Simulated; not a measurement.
# B2O3: where the electrons are, part 2 of 2

Aim: see in B2O3 how the density differs from that of free atoms, which states sit where, how the density follows a moved atom and where a hole goes. The geometry is as listed and is not relaxed.

DFT LDA, scalar-relativistic, plane waves, PAW. Earlier steps stand in the parts before.

**6. Removing 0.25 electron a cell**

A uniform background keeps the cell neutral, and the atoms stay fixed.

File input.yaml:

```yaml
crystal:
  lattice:
    - [3.9015, -2.3065, 0.0]
    - [3.9015, 2.3065, 0.0]
    - [0.0, 0.0, 4.129]
  atoms:
    - { symbol: B, position: [0.996, 0.6748, 0.5665] }
    - { symbol: B, position: [0.004, 0.3252, 0.0665] }
    - { symbol: B, position: [0.6748, 0.996, 0.0665] }
    - { symbol: B, position: [0.3252, 0.004, 0.5665] }
    - { symbol: O, position: [0.2475, 0.7525, 0.5] }
    - { symbol: O, position: [0.7525, 0.2475, 0.0] }
    - { symbol: O, position: [0.0787, 0.3391, 0.4198] }
    - { symbol: O, position: [0.9213, 0.6609, 0.9198] }
    - { symbol: O, position: [0.3391, 0.0787, 0.9198] }
    - { symbol: O, position: [0.6609, 0.9213, 0.4198] }
total_charge: 0.25
basis:
  ecutwfc: 420
  fft_grid_basis: typed
kpoints:
  mp_grid: { grid: [6, 6, 6] }
hamiltonian:
  xc: lda
  pseudopotentials: { kind: paw }
scf:
  occupations: { method: gaussian, width: 0.05 }
output:
  forces: true
  stress: true
  eigenvalues: true
  bader: true
  write_density: true
  volumetric_format: npy
```

The run is started by

```
dft run input.yaml --threads 2 --pin off --max-ram 4096MiB --backend cpu --events-out ev --progress --plain --runs-dir out
```

The log of the run:

```text
Warning: RAYON_NUM_THREADS=2 ignored (pool sized by the plan → 2); use --threads N
Engine: dft, aarch64-unknown-linux-gnu
Pseudopotentials: kind: paw
Pseudopotential: B, paw, valence charge 3, recommended cutoff 420 eV (normal), B.paw
Pseudopotential: O, paw, valence charge 6, recommended cutoff 420 eV (normal), O.paw
Functional definition: SPW92
  exchange = slater_x
  correlation = pw_c
Crystal: 10 atoms, lattice volume = 74.312 Å³
Basis set: ecut = 420 eV, 1459 PW (Γ)
Bands: 34, of which v1, the nominal top of the filled ones, is band 24 counted from 1 (23 counted from 0)
Symmetry: 4 space group operations
Space group: Cmc21 (ITA 36), of the structure as read, at distance tolerance 4.2e-5 Å
k-points: 52 of 216 (time reversal used)
Non-local potential: B, projectors of the file, l = 0: 2, l = 1: 2, l = 2: 1
Non-local potential: O, projectors of the file, l = 0: 2, l = 1: 2, l = 2: 1
PAW form: soft (Blöchl's): semilocal exchange-correlation on the pseudo side does not see the compensation charge
PAW frozen core: B, regenerated for the run's functional, and the local potential with it (the file was generated under x = pbe(κ = 0.804, μ = 0.2195149727645171), c = pbe(β = 0.06672455060314922))
PAW frozen core: O, regenerated for the run's functional, and the local potential with it (the file was generated under x = pbe(κ = 0.804, μ = 0.2195149727645171), c = pbe(β = 0.06672455060314922))
PAW one-centre angular grid: B, 110 points (default); XC on 64 Gauss nodes
PAW one-centre angular grid: O, 110 points (default); XC on 64 Gauss nodes
Initial density: superposition of atomic densities (neutral atoms scaled as one to the charged cell's electrons: chi_scale 0, normalization atom), corrected by the library's trained network
Initial wavefunctions: pseudopotential atomic-orbital guess
Functional: x = slater, c = lda
SCF iter   1: F=—  HF=-3941.909933 eV  |F-HF|=—  |Δ(HF+E_count)|=         —  Δρ=7.74e-3  dr2=3.17e-2  ethr=1.77e-3  ⟨swp⟩=5.9  Hψ=8163  notcnv=0  defer=22
preconditioner: auto → LDOS  [metal: Δε(μ)=0.033 eV  Ē_g=19.196 eV  σ=0.050 eV  W_gap=0.33  n_scr=20 (ndim 8)  ℏωp=29.8 eV  f_vac=0.037  D(μ)=2.89/eV (n_scr^D=20)  β→1.0]
SCF iter   2: F=—  HF=-3941.901278 eV  |F-HF|=—  |Δ(HF+E_count)|=   8.65e-3  Δρ=3.37e-3  dr2=6.79e-3  ethr=6.64e-5  ⟨swp⟩=2.6  Hψ=3591  notcnv=0  defer=186
SCF iter   3: F=—  HF=-3941.900251 eV  |F-HF|=—  |Δ(HF+E_count)|=   1.03e-3  Δρ=1.83e-3  dr2=2.78e-3  ethr=1.42e-5  ⟨swp⟩=2.5  Hψ=2844  notcnv=0  defer=186
SCF iter   4: F=—  HF=-3941.899662 eV  |F-HF|=—  |Δ(HF+E_count)|=   5.89e-4  Δρ=1.20e-3  dr2=9.65e-4  ethr=5.82e-6  ⟨swp⟩=2.0  Hψ=2493  notcnv=0  defer=186
SCF iter   5: F=—  HF=-3941.899392 eV  |F-HF|=—  |Δ(HF+E_count)|=   2.70e-4  Δρ=3.14e-4  dr2=5.52e-5  ethr=2.02e-6  ⟨swp⟩=2.0  Hψ=2476  notcnv=0  defer=186
SCF iter   6: F=—  HF=-3941.899379 eV  |F-HF|=—  |Δ(HF+E_count)|=   1.22e-5  Δρ=7.12e-5  dr2=2.78e-6  ethr=1.16e-7  ⟨swp⟩=2.0  Hψ=2572  notcnv=0  defer=186
SCF iter   7: F=-3941.899379 eV  HF=-3941.899379 eV  |F-HF|=9.33e-9  |Δ(HF+E_count)|=   8.02e-7  Δρ=1.22e-5  dr2=4.97e-8  ethr=2.09e-10  ⟨swp⟩=9.3  Hψ=9418  notcnv=0
SCF 1 converged in 7 iterations: F = -3941.899379 eV  dr2 = 4.97e-8
SCF converged after 7 iterations
Free energy (F): -3941.899379 eV
Harris-Foulkes:  -3941.899379 eV  (|F-HF|=9.33e-9)
Internal energy: -3941.895769 eV  (E = F + TS)
E sigma→0 (E₀):  -3941.897574 eV
Entropy (-TS):   -0.003609 eV (-0.361 meV/atom)
Fermi energy:    5.453247 eV
--- Per-component energies (eV) ---
  E_band       = -121.404091
  E_kinetic    = 1253.502993
  E_local      = -2416.384592  (includes V_loc(G=0)·N_el)
  E_nonlocal   = 347.657664
  E_hartree    = 820.378338
  E_xc         = -558.731546
  E_vxc        = -706.417502  (∫ρ·V_xc dr)
  E_paw        = -1179.343600  (= ΣΔE_a)
  E_vpaw       = -240.538397  (= ΣTr[D̂ρ^β])
  E_aug_tail   = 0.015793  (compensation charges beyond the density's cutoff)
  E_ewald      = -2209.755685
  E_core_change = 0.764866  (= ΣΔE_core)
  E_smearing   = -0.003609  (= −TS)
  E_closure    = 0.000000  (closes the sum)
  E_deformation_potential = 3.827461  (in the stress; not in F)
  Σ components = -3941.899379   (vs F -3941.899379, Δ=0.00e0)
--- Forces (eV/Å), atoms counted from 1 ---
  atom   1  B     -0.51039188     0.15802888     0.19695453
  atom   2  B      0.51039188    -0.15802888     0.19695453
  atom   3  B     -0.51039188    -0.15802888     0.19695453
  atom   4  B      0.51039188     0.15802888     0.19695453
  atom   5  O      0.00000000     0.08565868     0.07728558
  atom   6  O      0.00000000    -0.08565868     0.07728558
  atom   7  O     -0.08326365    -0.12035979    -0.23559134
  atom   8  O      0.08326365     0.12035979    -0.23559134
  atom   9  O     -0.08326365     0.12035979    -0.23559134
  atom  10  O      0.08326365    -0.12035979    -0.23559134
  max |Σ_I F_I| component: 2.39e-5 eV/Å
--- Stress (GPa, compression-positive) ---
       -1.935545       0.000000       0.000000
        0.000000      -4.890035       0.000000
        0.000000       0.000000      -5.556318
  P = ⅓ Tr σ = -4.1273 GPa (-41.273 kbar)
--- Band table (eV; the first three rows and the last of 52) ---
  k-point 0: bands = ["-16.2080", "-13.2193", "-13.0407", "-12.8095", "-12.1264", "-12.0428", "-4.2555", "-3.9654", "-3.7297", "-2.2661", "-1.8029", "-1.0751", "-0.2573", "0.0307", "0.7422", "1.6027", "3.6442", "3.8431", "4.0495", "4.1573", "4.2033", "4.9445", "5.1879", "5.1985", "14.1087", "14.7074", "15.1405", "15.9997", "16.2566", "17.3985", "17.8825", "18.2429", "18.5774", "18.7746"]
  k-point 1: bands = ["-16.0692", "-13.5497", "-13.0083", "-12.8063", "-12.0751", "-12.0339", "-4.1689", "-4.0597", "-3.7562", "-2.2399", "-1.6993", "-0.8631", "-0.1405", "0.4099", "0.4928", "1.4157", "3.3574", "3.8804", "4.0268", "4.0700", "4.5275", "4.5494", "5.1880", "5.3151", "14.5637", "14.9485", "15.3164", "15.8889", "16.1444", "17.2329", "17.4798", "18.1531", "18.2799", "18.7810"]
  k-point 2: bands = ["-15.6642", "-14.2673", "-12.9305", "-12.8117", "-12.0194", "-12.0150", "-4.5504", "-4.5436", "-2.5049", "-2.0096", "-1.4228", "-1.0981", "-0.0272", "0.5511", "0.7829", "0.9998", "2.9785", "3.2974", "3.9739", "4.0085", "4.4945", "4.8082", "5.2749", "5.4942", "14.9842", "14.9951", "15.5538", "15.5620", "16.4610", "17.1476", "17.4231", "17.6844", "18.2371", "18.5097"]
  k-point 51: bands = ["-14.5986", "-14.5986", "-13.1987", "-13.1987", "-12.4805", "-12.4805", "-3.8456", "-3.8456", "-1.8691", "-1.8691", "-0.2499", "-0.2499", "-0.1851", "-0.1851", "0.5686", "0.5686", "2.5686", "2.5686", "3.8780", "3.8780", "4.3722", "4.3722", "4.9491", "4.9491", "14.8787", "14.8787", "15.1363", "15.1363", "17.4912", "17.4912", "17.6295", "17.6295", "19.0596", "19.0596"]
--- Bader charges: 10 sites ---
  site symbol  charge [e]  shift [e]
     0      B      2.3656     0.0004
     1      B      2.3656     0.0004
     2      B      2.3656     0.0004
     3      B      2.3656     0.0004
     4      O     -1.5248     0.0005
     5      O     -1.5248     0.0005
     6      O     -1.5407     0.0002
     7      O     -1.5407     0.0002
     8      O     -1.5407     0.0002
     9      O     -1.5407     0.0002
  estimated error of the sums over rays = 4.0e-4 e
```

It took 83 s on 2 threads of Arm Neoverse N1, shared host; peak memory 0.35 GiB.

Change of density for each electron removed.

Density after less before, for each carrier, in a lattice plane of the grid's cell (edges 4.53 and 4.13 Å, at 0.325 of the third edge), which holds B and O.

Ten even steps from ' ' (-178.88 × 10⁻³ per Å³) to '@' (56.23 × 10⁻³ per Å³):
```
**########################**++--    ==####******
##########################**++==::::--++********
##########################****++++==++++****####
############################**************######
##################################**############
################################################
################################################
****######**################################****
==++%%##******############################****++
  ..**++--++****##########################****==
..::**++--++****##########################****==
++**%%##++****##############################****
########****####################################
##############################**********########
############################******++**********##
##########################****++++++++**********
##########################****++++++##%%##******
##########################**++==--==%%@@%%##****
```
Columns run along the first of these edges and rows up along the second, over one cell in 24 and 18 even steps from the bottom left corner. Atoms in the plane (fractional): B at (0.00, 0.07), O at (0.08, 0.42).

*Where does the doped charge go?*

In space (atomic cells sized by Bader volumes, not orbital character) the change of density that the hole brings, screening included, divides as O about 95 % and B little; this need not match the band edge's orbital character. Outside the cores it is densest at the edge of the O core regions. There is almost no counter-flow of charge.

**7. Summary of results**

The summary covers parts 1 to 2.

```
                         quantity                                     value
                  gap on the mesh                                   8.44 eV
                         pressure                                  -5.5 GPa
                    Bader charges               B +2.36, O -1.59 to -1.57 e
      the top of the valence band                          O 2p (over 95 %)
the bottom of the conduction band  B 2p (65 %), O 2s (20 %) and B 2s (10 %)
stiffness against the shift of O9                                16.4 eV/Å²
```

In words: B–O (1.37 Å): Δρ is +0.53 e/Å³ at the midpoint, where it peaks: charge gathers in the bond, as in covalent bonding. B–O (1.51 Å): Δρ is +0.34 e/Å³ at the midpoint, with a peak of 0.38 e/Å³ 0.6 Å from O: covalent bond charge. In space (atomic cells sized by Bader volumes, not orbital character) the change of density that the hole brings, screening included, divides as O about 95 % and B little; this need not match the band edge's orbital character. Spin polarisation is off in the runs that give these values; a magnetic solution could lie lower.

The gaps are Kohn-Sham values of a semilocal functional, not quasiparticle or optical gaps. Such gaps usually fall short of the measured ones.
